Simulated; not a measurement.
Superlattices of relaxed bulk NbN (Fm-3m, 10.51 Å³/atom, gap on the mesh 0.00 eV) and VN in the same structure; m/n counts planes of the exchanged element, first for NbN. Cell and atoms are relaxed, and the formation energy counts from both relaxed end members.

All numbers below come from an electronic-structure code, DFT PBEsol, scalar-relativistic, plane waves, PAW.

Cutoff 420 eV, Gaussian smearing of 0.10 eV, energies at zero smearing, symmetry of each start kept, no spin polarisation.

```
          start atoms k mesh formation energy (meV/atom) volume (Å³/atom)
2/4 along [001]     12   12×12×4                         28.5              9.22
1/3 along [001]      8   12×12×4                         40.9              9.07
1/2 along [001]      6  12×12×12                         41.2              9.26
3/1 along [110]      8    12×8×6                         22.3             10.05
```

Zero in every row: gap on the mesh (eV).

Spin polarisation was left out, and a magnetic state may lie lower.

Small energy differences in metals hang on the k mesh (about 10 mJ/m² or 1 to 2 meV/atom on the mesh of the relaxation).

Time and hardware: 9 timed runs behind this took 1 s to 5.2 min of wall time each (median 14 s), on 1 to 4 threads of various Arm Neoverse and Intel Xeon processors (where recorded). Some hosts were shared, and the program was a development build.
